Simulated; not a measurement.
# Al2O3 (R-3): notebook

Aim: see how the results for Al2O3 move with the level of theory and the settings. Levels: PBEsol, RPBE, revPBE, BLYP, r2SCAN. Tasks: band structure.

All numbers are computed with an electronic-structure code; they aren't measurements. Logs are shortened: lines on timing, memory, paths and dates and some standing lists are left out, and cuts for length are marked.

## (1) The structure

Symmetry: R-3, No. 148, trigonal system. Conventional cell: a = 4.798 Å, b = 4.798 Å, c = 13.388 Å, α = 90.00°, β = 90.00°, γ = 120.00°. Al (site symmetry 3) has 6 O at 1.83 to 2.00 Å as nearest neighbours. Al (site symmetry -3) is surrounded by 6 O at 1.92 Å. Al (site symmetry -3) is surrounded by 6 O at 1.91 Å. O (site symmetry 1) has 4 Al at 1.83 to 2.00 Å as nearest neighbours.

Measurements of this composition are mostly on another form, of space group No. 167.

## (2) Band structure, PBEsol

input.yaml reads:

```yaml
crystal:
  lattice:
    - [2.3988000139, 1.3849478338, 4.4627087]
    - [-2.3988000139, 1.3849478338, 4.4627087]
    - [0.0, -2.7698956675, 4.4627087]
  atoms:
    - { symbol: Al, position: [0.69319815, 0.69319815, 0.69319815] }
    - { symbol: Al, position: [0.30680185, 0.30680185, 0.30680185] }
    - { symbol: Al, position: [0.5, 0.5, 0.5] }
    - { symbol: Al, position: [0.0, 0.0, 0.0] }
    - { symbol: O, position: [0.10797252, 0.39603771, 0.72036147] }
    - { symbol: O, position: [0.27963853, 0.89202748, 0.60396229] }
    - { symbol: O, position: [0.60396229, 0.27963853, 0.89202748] }
    - { symbol: O, position: [0.39603771, 0.72036147, 0.10797252] }
    - { symbol: O, position: [0.72036147, 0.10797252, 0.39603771] }
    - { symbol: O, position: [0.89202748, 0.60396229, 0.27963853] }
hamiltonian:
  xc: pbesol
  pseudopotentials: { kind: paw }
kpoints:
  mp_grid: { grid: [5, 5, 5] }
  band_path:
    path:
      - [[0.0, 0.0, 0.0], [0.5, 0.0, 0.0], [0.5, 0.2308730922, -0.2308730922]]
      - [[0.7691269078, 0.5, 0.2308730922], [0.5, 0.5, 0.5], [0.0, 0.0, 0.0], [0.3654365461, 0.0, -0.3654365461]]
      - [[0.6345634539, 0.3654365461, 0.0], [0.5, 0.5, 0.0], [0.6345634539, 0.6345634539, 0.2308730922], [0.5, 0.5, 0.5]]
      - [[0.5, 0.0, 0.0], [0.7691269078, 0.3654365461, 0.3654365461]]
    npoints: 10
scf:
  occupations: { method: fermi_dirac, width: 0.05 }
  n_extra_bands: 25
output:
  forces: true
  stress: true
  eigenvalues: true
  fatbands: true
```

Potentials or basis: built-in PAW.

The run is started by

```
$ dft run input.yaml --threads 4 --pin off --max-ram 11264MiB --backend cpu --events-out ev --progress --plain --runs-dir out
```

Log:

```text
Warning: RAYON_NUM_THREADS=4 ignored (pool sized by the plan → 4); use --threads N
scf.n_extra_bands = 25 over 24 filled bands (N_el = 48.0): the run solves 49 bands
Engine: dft, aarch64-unknown-linux-gnu
Pseudopotentials: kind: paw
Pseudopotential: Al, paw, valence charge 3, recommended cutoff 420 eV (normal), Al.paw
Pseudopotential: O, paw, valence charge 6, recommended cutoff 420 eV (normal), O.paw
Functional definition: PBEsol
  exchange = pbesol_x
  correlation = pbesol_c
Crystal: 10 atoms, lattice volume = 88.956 Å³
Basis set: ecut = 420 eV, 1725 PW (Γ), exchange–correlation on 72×72×72 points (8 copies of the dense FFT grid, shifted against one another)
Bands: 49, of which v1, the nominal top of the filled ones, is band 24 counted from 1 (23 counted from 0)
Symmetry: 6 space group operations
Space group: R-3 (ITA 148), of the structure as read, at distance tolerance 4.5e-5 Å
k-points: 23 of 125
Non-local potential: Al, projectors of the file, l = 0: 2, l = 1: 2, l = 2: 1
Non-local potential: O, projectors of the file, l = 0: 2, l = 1: 2, l = 2: 1
PAW form: soft (Blöchl's): semilocal exchange-correlation on the pseudo side does not see the compensation charge
PAW frozen core: Al, regenerated for the run's functional, and the local potential with it (the file was generated under x = pbe(κ = 0.804, μ = 0.2195149727645171), c = pbe(β = 0.06672455060314922))
PAW frozen core: O, regenerated for the run's functional, and the local potential with it (the file was generated under x = pbe(κ = 0.804, μ = 0.2195149727645171), c = pbe(β = 0.06672455060314922))
PAW one-centre angular grid: Al, 110 points (default); XC on 64 Gauss nodes
PAW one-centre angular grid: O, 110 points (default); XC on 64 Gauss nodes
Initial density: superposition of atomic densities (neutral atoms: chi_scale 0, normalization atom), corrected by the library's trained network
Initial wavefunctions: pseudopotential atomic-orbital guess
Functional: x = pbesol(κ = 0.804, μ = 0.12345679012345678), c = pbesol(β = 0.046)
SCF iter   1: F=—  HF=-5478.164687 eV  |F-HF|=—  |Δ(HF+E_count)|=         —  Δρ=1.54e-2  dr2=1.59e-1  ethr=1.77e-3  ⟨swp⟩=6.0  Hψ=5632  notcnv=0  defer=176
preconditioner: auto → Resta (q_TF=auto, 2.462 Å⁻¹)  ε∞=2.8  [insulator: Δε(μ)=5.845 eV  Ē_g=20.522 eV  σ=0.050 eV  W_gap=1.00  n_scr=20 (ndim 8)  ℏωp=27.3 eV  f_vac=0.004  D(μ)=0.00/eV (n_scr^D=0)  ε∞_Penn≈2.8]
SCF iter   2: F=—  HF=-5478.121983 eV  |F-HF|=—  |Δ(HF+E_count)|=   4.27e-2  Δρ=5.92e-3  dr2=2.73e-2  ethr=3.31e-4  ⟨swp⟩=2.2  Hψ=1508  notcnv=0  defer=432
SCF iter   3: F=—  HF=-5478.115276 eV  |F-HF|=—  |Δ(HF+E_count)|=   6.71e-3  Δρ=1.06e-3  dr2=4.62e-4  ethr=5.68e-5  ⟨swp⟩=2.0  Hψ=1258  notcnv=0  defer=432
SCF iter   4: F=—  HF=-5478.115284 eV  |F-HF|=—  |Δ(HF+E_count)|=   8.02e-6  Δρ=3.48e-4  dr2=8.68e-5  ethr=9.62e-7  ⟨swp⟩=2.0  Hψ=1180  notcnv=0  defer=432
SCF iter   5: F=—  HF=-5478.115281 eV  |F-HF|=—  |Δ(HF+E_count)|=   2.80e-6  Δρ=6.15e-5  dr2=2.14e-6  ethr=1.81e-7  ⟨swp⟩=2.0  Hψ=1108  notcnv=0  defer=432
SCF iter   6: F=-5478.115282 eV  HF=-5478.115282 eV  |F-HF|=3.43e-8  |Δ(HF+E_count)|=   9.52e-7  Δρ=9.09e-6  dr2=7.11e-8  ethr=2.08e-10  ⟨swp⟩=11.1  Hψ=7327  notcnv=0
SCF 1 converged in 6 iterations: F = -5478.115282 eV  dr2 = 7.11e-8
NSCF: frozen V_eff on 94 k-points
SCF converged after 6 iterations
Free energy (F): -5478.115282 eV
Harris-Foulkes:  -5478.115282 eV  (|F-HF|=3.43e-8)
Internal energy: -5478.115282 eV  (E = F + TS)
E sigma→0 (E₀):  -5478.115282 eV
Fermi energy:    9.924473 eV
--- Per-component energies (eV) ---
  E_band       = 28.139892
  E_kinetic    = 1179.831342
  E_local      = -2136.809419  (includes V_loc(G=0)·N_el)
  E_nonlocal   = 326.936910
  E_hartree    = 792.216268
  E_xc         = -606.261613
  E_vxc        = -693.049664  (∫ρ·V_xc dr)
  E_paw        = -2736.961920  (= ΣΔE_a)
  E_vpaw       = -233.212899  (= ΣTr[D̂ρ^β])
  E_aug_tail   = 0.015136  (compensation charges beyond the density's cutoff)
  E_ewald      = -2297.370271
  E_core_change = 0.288284  (= ΣΔE_core)
  E_smearing   = -0.000000  (= −TS)
  E_closure    = -0.000000  (closes the sum)
  Σ components = -5478.115282   (vs F -5478.115282, Δ=0.00e0)
--- Forces (eV/Å), atoms counted from 1 ---
  atom   1  Al    -0.00000000     0.00000000     0.00741785
  atom   2  Al     0.00000000    -0.00000000    -0.00741785
  atom   3  Al     0.00000000     0.00000000     0.00000000
  atom   4  Al     0.00000000     0.00000000     0.00000000
  atom   5  O      0.05415615    -0.03818251     0.13604184
  atom   6  O     -0.00598895    -0.06599185    -0.13604184
  atom   7  O      0.06014510     0.02780934    -0.13604184
  atom   8  O     -0.06014510    -0.02780934     0.13604184
  atom   9  O      0.00598895     0.06599185     0.13604184
  atom  10  O     -0.05415615     0.03818251    -0.13604184
  max |Σ_I F_I| component: 5.55e-17 eV/Å
--- Stress (GPa, compression-positive) ---
        2.765954       0.000008      -0.000000
       -0.000008       2.765954       0.000000
       -0.000000       0.000000       2.837859
  P = ⅓ Tr σ = 2.7899 GPa (27.899 kbar)
--- Band table (eV; the first three rows and the last of 23) ---
  k-point 0: bands = ["-12.2935", "-9.8678", "-9.5188", "-9.5188", "-9.5049", "-9.5049", "0.1996", "1.3258", "1.7322", "1.7322", "2.0213", "2.3418", "2.3418", "3.7786", "4.0492", "5.4723", "5.4723", "5.8775", "5.8775", "6.0917", "6.0917", "6.8265", "6.8541", "6.8541", "12.8326", "15.7497", "17.6782", "18.4529", "18.4529", "18.4748", "19.1927", "19.4931", "19.4931", "19.9813", "20.7458", "21.1502", "21.1502", "21.2796", "21.2796", "22.7416", "22.9683", "23.5736", "23.8018", "23.8018", "24.9486", "24.9486", "27.1928", "27.5164", "27.5164"]
  k-point 1: bands = ["-12.0951", "-10.0161", "-9.7469", "-9.7207", "-9.4165", "-9.3577", "0.3167", "1.0654", "1.5338", "1.7000", "2.1524", "2.8832", "2.9312", "4.2375", "4.6226", "4.9395", "5.1335", "5.6295", "5.6776", "5.8998", "5.9680", "6.4663", "6.7878", "6.8434", "13.6706", "16.3167", "16.9975", "17.7578", "18.1160", "18.4826", "19.0261", "19.2900", "19.7437", "20.2384", "20.3915", "21.0494", "21.1491", "21.3112", "21.7524", "22.2390", "22.6894", "23.2894", "23.7269", "24.2052", "24.4780", "25.2376", "26.1610", "26.6519", "27.5255"]
  k-point 2: bands = ["-11.5603", "-10.6995", "-9.8680", "-9.6923", "-9.4144", "-9.3508", "0.5103", "0.7064", "1.9014", "2.0427", "2.4280", "3.1037", "3.8799", "4.0891", "4.3475", "4.5805", "5.1272", "5.3346", "5.6617", "5.7529", "5.9786", "6.1030", "6.6522", "6.6950", "15.2390", "16.2844", "16.5379", "16.7414", "18.0760", "18.4093", "18.5828", "19.0772", "19.3597", "19.5540", "20.3267", "20.6638", "21.2510", "21.7747", "21.9874", "22.1186", "22.5556", "22.7999", "23.8070", "24.1574", "24.8506", "25.3078", "25.7875", "26.5531", "27.5238"]
  k-point 22: bands = ["-11.7169", "-10.4719", "-9.9251", "-9.7938", "-9.3768", "-9.3057", "0.8106", "1.3136", "1.9540", "2.1615", "2.8418", "2.8666", "3.3211", "3.8446", "4.2677", "4.4345", "4.8012", "5.1614", "5.5597", "5.6941", "5.7971", "5.9516", "6.4799", "6.7005", "15.4782", "15.7830", "17.2716", "17.7795", "18.2213", "18.6728", "18.7868", "19.2680", "19.6493", "19.7469", "19.9932", "21.0833", "21.2247", "21.6843", "21.7673", "22.1760", "22.7984", "22.8511", "23.1259", "23.4923", "23.9107", "24.6214", "26.7706", "26.9180", "28.2464"]
```

bands.tsv:

```text
# k_distance	band_0	band_1	band_2	band_3	band_4	band_5	band_6	band_7	band_8	band_9	band_10	band_11	band_12	band_13	band_14	band_15	band_16	band_17	band_18	band_19	band_20	band_21	band_22	band_23	band_24	band_25	band_26	band_27	band_28	band_29	band_30	band_31	band_32	band_33	band_34	band_35	band_36	band_37	band_38	band_39	band_40	band_41	band_42	band_43	band_44	band_45	band_46	band_47	band_48
[... 116 lines left out ...]
5.493025	-21.143203	-20.757267	-19.922488	-19.894869	-19.345980	-19.209455	-9.285600	-8.414921	-8.075256	-7.742305	-7.160392	-6.942230	-6.419673	-6.008573	-5.409499	-5.251381	-5.059140	-4.704397	-4.494047	-4.321747	-3.970261	-3.800828	-3.666457	-3.379592	6.328617	6.344697	6.725493	7.106021	7.277564	8.434810	8.722833	9.085247	9.472295	9.567936	10.372362	10.773542	11.142182	11.751594	11.929744	12.385941	12.710318	12.894797	13.306252	13.993797	14.576229	15.057981	16.358360	17.435856	18.049162
```

Wall time 7.6 s (4 threads of Arm Neoverse V1, shared host); peak memory 0.47 GiB.

Results:

- Free energy: -5478.1153 eV
- Pressure: 2.8 GPa
- Largest force: 0.151 eV/Å
- Band gap on the k mesh: 5.96 eV, indirect (least direct gap 5.98 eV)
- Band gap along the path: 5.95 eV, indirect (least direct gap 5.98 eV)

Forces on the atoms (eV/Å):
```
Al   0.000  0.000  0.007
Al   0.000  0.000 -0.007
Al   0.000  0.000  0.000
Al   0.000  0.000  0.000
O    0.054 -0.038  0.136
O   -0.006 -0.066 -0.136
O    0.060  0.028 -0.136
O   -0.060 -0.028  0.136
O    0.006  0.066  0.136
O   -0.054  0.038 -0.136
```

Levels at the corners of the path, in eV from the valence-band top:
| point | band 22 | band 23 | band 24 | band 25 | band 26 | band 27 |
| --- | --- | --- | --- | --- | --- | --- |
| Γ | -0.05 | -0.02 | -0.02 | 5.95 | 8.87 | 10.80 |
| L | -0.90 | -0.24 | -0.23 | 9.02 | 9.14 | 9.38 |
| B1 | -0.79 | -0.53 | -0.31 | 9.07 | 9.36 | 9.73 |
| B | -0.79 | -0.53 | -0.31 | 9.07 | 9.36 | 9.73 |
| Z | -0.82 | -0.07 | -0.07 | 8.20 | 8.23 | 10.48 |
| Γ | -0.05 | -0.02 | -0.02 | 5.95 | 8.87 | 10.80 |
| X | -0.73 | -0.45 | -0.32 | 8.83 | 9.36 | 9.63 |
| Q | -0.73 | -0.45 | -0.32 | 8.83 | 9.36 | 9.63 |
| F | -0.78 | -0.45 | -0.40 | 9.21 | 9.23 | 9.86 |
| P1 | -0.75 | -0.62 | -0.33 | 9.37 | 9.39 | 9.77 |
| Z | -0.82 | -0.07 | -0.07 | 8.20 | 8.23 | 10.48 |
| L | -0.90 | -0.24 | -0.23 | 9.02 | 9.14 | 9.38 |
| P | -0.75 | -0.62 | -0.33 | 9.37 | 9.39 | 9.77 |

Caveat: the pressure holds a Pulay correction of +0.9 GPa for the finite cutoff; the PAW data sets come from PBE, with cores solved anew for the run's functional, which leaves a small shift of forces and pressure. As with any semilocal functional, this PBEsol gap is likely too small.

## (3) Band structure, RPBE

input.yaml, as its differences from that of step 2:

```diff
@@ -17,3 +17,3 @@
 hamiltonian:
-  xc: pbesol
+  xc: rpbe
   pseudopotentials: { kind: paw }
@@ -35,2 +35,6 @@
   eigenvalues: true
-  fatbands: true
+  fatbands: false
+  write_density: true
+  write_potential: true
+  elf: true
+  volumetric_format: npy
```

Potentials or basis: built-in PAW.

The run is started by

```
$ dft run input.yaml --threads 4 --pin off --max-ram 11264MiB --backend cpu --events-out ev --progress --plain --runs-dir out
```

Wall time 5 s (4 threads of Arm Neoverse V1, shared host); peak memory 0.5 GiB.

Results (log left out):

```yaml
Free_energy: -5590.4770 eV
Pressure: 13.0 GPa
Largest_force: 0.363 eV/Å
Band_gap_on_the_k_mesh: 6.20 eV, indirect (least direct gap 6.21 eV)
Band_gap_along_the_path: 6.19 eV, indirect (least direct gap 6.21 eV)
```

Forces in eV/Å, atoms in the order of the input:
```
Al   0.000  0.000  0.023
Al   0.000  0.000 -0.023
Al   0.000  0.000  0.000
Al   0.000  0.000  0.000
O    0.020 -0.138  0.335
O   -0.109 -0.087 -0.335
O    0.130 -0.051 -0.335
O   -0.130  0.051  0.335
O    0.109  0.087  0.335
O   -0.020  0.138 -0.335
```

Stress tensor (GPa, compression positive):
```
13.17  0.00  0.00
 0.00 13.17  0.00
 0.00  0.00 12.77
```

Levels at the corners of the path, in eV from the valence-band top:
```tsv
point	band 22	band 23	band 24	band 25	band 26	band 27
Γ	-0.05	-0.02	-0.02	6.19	9.15	11.10
L	-0.87	-0.23	-0.23	9.30	9.44	9.64
B1	-0.77	-0.52	-0.30	9.37	9.70	10.00
B	-0.77	-0.52	-0.30	9.37	9.70	10.00
Z	-0.81	-0.07	-0.07	8.40	8.54	10.76
Γ	-0.05	-0.02	-0.02	6.19	9.15	11.10
X	-0.71	-0.44	-0.32	9.14	9.66	9.88
Q	-0.71	-0.44	-0.32	9.14	9.66	9.88
F	-0.75	-0.43	-0.40	9.52	9.54	10.10
P1	-0.74	-0.60	-0.32	9.69	9.71	10.07
Z	-0.81	-0.07	-0.07	8.40	8.54	10.76
L	-0.87	-0.23	-0.23	9.30	9.44	9.64
P	-0.74	-0.60	-0.32	9.69	9.71	10.07
```

Caveat: the pressure holds a Pulay correction of +0.7 GPa for the finite cutoff; the PAW data sets come from PBE, with cores solved anew for the run's functional, which leaves a small shift of forces and pressure. A hybrid or GW would open this gap; RPBE tends to underestimate it.

## (4) Band structure, revPBE

input.yaml, as its differences from that of step 3:

```diff
@@ -17,3 +17,3 @@
 hamiltonian:
-  xc: rpbe
+  xc: revpbe
   pseudopotentials: { kind: paw }
@@ -36,5 +36 @@
   fatbands: false
-  write_density: true
-  write_potential: true
-  elf: true
-  volumetric_format: npy
```

The run is started by

```
$ dft run input.yaml --threads 4 --pin off --max-ram 11264MiB --backend cpu --events-out ev --progress --plain --runs-dir out
```

Wall time 4.8 s (4 threads of Arm Neoverse V1, shared host); peak memory 0.47 GiB.

Results (log left out):

- Free energy: -5584.4381 eV
- Pressure: 11.8 GPa
- Largest force: 0.335 eV/Å
- Band gap on the k mesh: 6.17 eV, indirect (least direct gap 6.18 eV)
- Band gap along the path: 6.16 eV, indirect (least direct gap 6.18 eV)

Forces in eV/Å, atoms in the order of the input:
```
Al   0.000  0.000  0.030
Al   0.000  0.000 -0.030
Al   0.000  0.000  0.000
Al   0.000  0.000  0.000
O    0.022 -0.126  0.309
O   -0.098 -0.082 -0.309
O    0.120 -0.044 -0.309
O   -0.120  0.044  0.309
O    0.098  0.082  0.309
O   -0.022  0.126 -0.309
```

Stress tensor (GPa, compression positive):
```
11.94  0.00  0.00
 0.00 11.94  0.00
 0.00  0.00 11.58
```

Levels at the corners of the path, in eV from the valence-band top:
| point | band 22 | band 23 | band 24 | band 25 | band 26 | band 27 |
| --- | --- | --- | --- | --- | --- | --- |
| Γ | -0.05 | -0.02 | -0.02 | 6.16 | 9.12 | 11.06 |
| L | -0.88 | -0.23 | -0.23 | 9.27 | 9.40 | 9.61 |
| B1 | -0.77 | -0.52 | -0.30 | 9.33 | 9.66 | 9.97 |
| B | -0.77 | -0.52 | -0.30 | 9.33 | 9.66 | 9.97 |
| Z | -0.81 | -0.07 | -0.07 | 8.38 | 8.50 | 10.72 |
| Γ | -0.05 | -0.02 | -0.02 | 6.16 | 9.12 | 11.06 |
| X | -0.71 | -0.44 | -0.32 | 9.10 | 9.62 | 9.85 |
| Q | -0.71 | -0.44 | -0.32 | 9.10 | 9.62 | 9.85 |
| F | -0.76 | -0.44 | -0.40 | 9.48 | 9.50 | 10.07 |
| P1 | -0.74 | -0.60 | -0.33 | 9.65 | 9.67 | 10.03 |
| Z | -0.81 | -0.07 | -0.07 | 8.38 | 8.50 | 10.72 |
| L | -0.88 | -0.23 | -0.23 | 9.27 | 9.40 | 9.61 |
| P | -0.74 | -0.60 | -0.33 | 9.65 | 9.67 | 10.03 |

Caveat: the pressure holds a Pulay correction of +0.8 GPa for the finite cutoff; the PAW data sets come from PBE, with cores solved anew for the run's functional, which leaves a small shift of forces and pressure. Expect the measured gap to be larger: semilocal functionals such as revPBE lack the derivative discontinuity.

## (5) Band structure, BLYP

input.yaml, as its differences from that of step 4:

```diff
@@ -17,3 +17,3 @@
 hamiltonian:
-  xc: revpbe
+  xc: blyp
   pseudopotentials: { kind: paw }
@@ -36 +36,5 @@
   fatbands: false
+  write_density: true
+  write_potential: true
+  elf: true
+  volumetric_format: npy
```

The run is started by

```
$ dft run input.yaml --threads 4 --pin off --max-ram 11264MiB --backend cpu --events-out ev --progress --plain --runs-dir out
```

Run time: 5 s. Hardware: 4 threads of Arm Neoverse V1, shared host; peak memory 0.5 GiB.

The run converged. Its results:

* Free energy: -5594.2240 eV
* Pressure: 11.6 GPa
* Largest force: 0.230 eV/Å
* Band gap on the k mesh: 6.30 eV, indirect (least direct gap 6.32 eV)
* Band gap along the path: 6.30 eV, indirect (least direct gap 6.32 eV)

Forces on the atoms (eV/Å):
```
Al   0.000  0.000  0.195
Al   0.000  0.000 -0.195
Al   0.000  0.000  0.000
Al   0.000  0.000  0.000
O   -0.041 -0.101  0.203
O   -0.108 -0.015 -0.203
O    0.067 -0.086 -0.203
O   -0.067  0.086  0.203
O    0.108  0.015  0.203
O    0.041  0.101 -0.203
```

Stress tensor (GPa, compression positive):
```
11.89  0.00  0.00
 0.00 11.89  0.00
 0.00  0.00 11.06
```

Levels at the corners of the path, in eV from the valence-band top:
```csv
point,band 22,band 23,band 24,band 25,band 26,band 27
Γ,-0.05,-0.02,-0.02,6.30,9.28,10.98
L,-0.87,-0.22,-0.22,9.33,9.47,9.69
B1,-0.77,-0.50,-0.29,9.42,9.71,10.05
B,-0.77,-0.50,-0.29,9.42,9.71,10.05
Z,-0.80,-0.07,-0.07,8.47,8.62,10.68
Γ,-0.05,-0.02,-0.02,6.30,9.28,10.98
X,-0.70,-0.43,-0.31,9.19,9.69,9.92
Q,-0.70,-0.43,-0.31,9.19,9.69,9.92
F,-0.74,-0.43,-0.39,9.54,9.56,10.17
P1,-0.73,-0.59,-0.32,9.70,9.73,10.10
Z,-0.80,-0.07,-0.07,8.47,8.62,10.68
L,-0.87,-0.22,-0.22,9.33,9.47,9.69
P,-0.73,-0.59,-0.32,9.70,9.73,10.10
```

Caveat: the pressure holds a Pulay correction of +1.0 GPa for the finite cutoff; the PAW data sets come from PBE, with cores solved anew for the run's functional, which leaves a small shift of forces and pressure.

[end of part 1 of 2]
